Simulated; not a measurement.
**YbAs: projected DOS by orbital**

```xyz
2
Lattice="0.0000 2.8490 2.8490 2.8490 0.0000 2.8490 2.8490 2.8490 0.0000" Properties=species:S:1:pos:R:3 pbc="T T T"
Yb    0.0000    0.0000    0.0000
As    2.8490    2.8490    2.8490
```

Atom numbers follow the list: Yb1, As2.

The cell is COD entry 9008770, as deposited and not checked against the literature; nothing was relaxed.

Where the f shell is localised, expect the real compound to differ from this run without U.

Spin–orbit coupling is left out, though it moves levels of the heavy atoms by tenths of an eV or more.

Theory: DFT, PBE, all-electron LAPW, scalar-relativistic.

Settings: a Γ-centred 10×10×10 k mesh, Fermi–Dirac smearing of 0.05 eV, basis error target 1 meV/atom, no spin polarisation.

States per eV for one atom of each kind, in 0.4 eV bins named by their centres, from the Fermi level, projected on a minimal set of Löwdin-orthogonalised atomic shells; orbitals are real harmonics on the Cartesian axes, equal curves share a column, and empty bins are left out, as is all above 3.6 eV, near the top of the computed bands.

Yb1 4f:

```
# E all fz3 fxz2=fyz2 fz(x2-y2) fxyz fx(x2-3y2)=fy(3x2-y2)
-9.5 0.01 0.00 0.00 0.00 0.00 0.00
-3.1 0.02 0.00 0.00 0.00 0.00 0.00
-2.7 0.03 0.01 0.00 0.00 0.00 0.01
-2.3 0.03 0.01 0.00 0.00 0.00 0.01
-1.9 0.05 0.01 0.01 0.00 0.00 0.01
-1.5 0.17 0.03 0.03 0.02 0.01 0.03
-1.1 1.32 0.27 0.21 0.17 0.01 0.23
-0.7 1.06 0.32 0.14 0.03 0.00 0.21
-0.3 30.59 3.97 4.36 4.58 4.91 4.20
0.1 1.36 0.27 0.20 0.16 0.05 0.23
0.5 0.20 0.06 0.03 0.01 0.00 0.04
0.9 0.04 0.01 0.00 0.00 0.00 0.01
1.3 0.01 0.00 0.00 0.00 0.00 0.00
1.7 0.01 0.00 0.00 0.00 0.00 0.00
2.1 0.01 0.00 0.00 0.00 0.00 0.00
2.5 0.01 0.00 0.00 0.00 0.00 0.00
2.9 0.01 0.00 0.00 0.00 0.00 0.00
3.3 0.01 0.00 0.00 0.00 0.00 0.00
```

Yb1 5d:

```
# E all dz2=dx2-y2 dxz=dyz=dxy
-10.3 0.03 0.01 0.00
-9.9 0.13 0.05 0.01
-9.5 0.88 0.42 0.01
-9.1 0.11 0.05 0.00
-3.9 0.06 0.00 0.02
-3.5 0.19 0.00 0.06
-3.1 0.35 0.02 0.10
-2.7 0.32 0.03 0.09
-2.3 0.15 0.01 0.04
-1.9 0.20 0.02 0.05
-1.5 0.57 0.08 0.13
-1.1 1.28 0.46 0.12
-0.7 0.13 0.03 0.02
-0.3 0.47 0.10 0.09
0.1 0.32 0.07 0.06
0.5 0.12 0.02 0.03
0.9 0.06 0.01 0.01
1.3 0.09 0.00 0.03
1.7 0.18 0.00 0.06
2.1 0.28 0.00 0.09
2.5 0.40 0.00 0.13
2.9 0.58 0.01 0.19
3.3 0.69 0.02 0.22
```

As2 4p:

```
# E all pz=px=py
-9.9 0.01 0.00
-9.5 0.02 0.01
-3.9 0.09 0.03
-3.5 0.31 0.10
-3.1 0.71 0.24
-2.7 0.98 0.33
-2.3 0.65 0.22
-1.9 0.55 0.18
-1.5 1.42 0.47
-1.1 2.94 0.98
-0.7 0.48 0.16
-0.3 0.54 0.18
0.1 0.74 0.25
0.5 0.31 0.10
0.9 0.11 0.04
1.3 0.05 0.02
1.7 0.04 0.01
2.1 0.07 0.02
2.5 0.09 0.03
2.9 0.10 0.03
3.3 0.12 0.04
```

Yb1 6s:

```
# E all
-10.7 0.04
-10.3 0.11
-9.9 0.12
-9.5 0.11
-9.1 0.01
-3.9 0.02
-3.5 0.06
-3.1 0.14
-2.7 0.16
-2.3 0.06
-1.9 0.02
-1.5 0.02
-1.1 0.02
-0.3 0.01
0.1 0.01
2.1 0.01
2.5 0.01
2.9 0.03
3.3 0.07
```

As2 4s:

```
# E all
-10.7 0.05
-10.3 0.20
-9.9 0.45
-9.5 2.13
-9.1 0.48
-3.5 0.01
-3.1 0.03
-2.7 0.04
-2.3 0.02
-1.9 0.01
-1.5 0.01
-1.1 0.01
-0.3 0.02
0.1 0.01
2.5 0.01
2.9 0.01
3.3 0.02
```

Timing: the run behind this (2 atoms in its input) took 20 s on one thread (processor not recorded). The program was a development build.
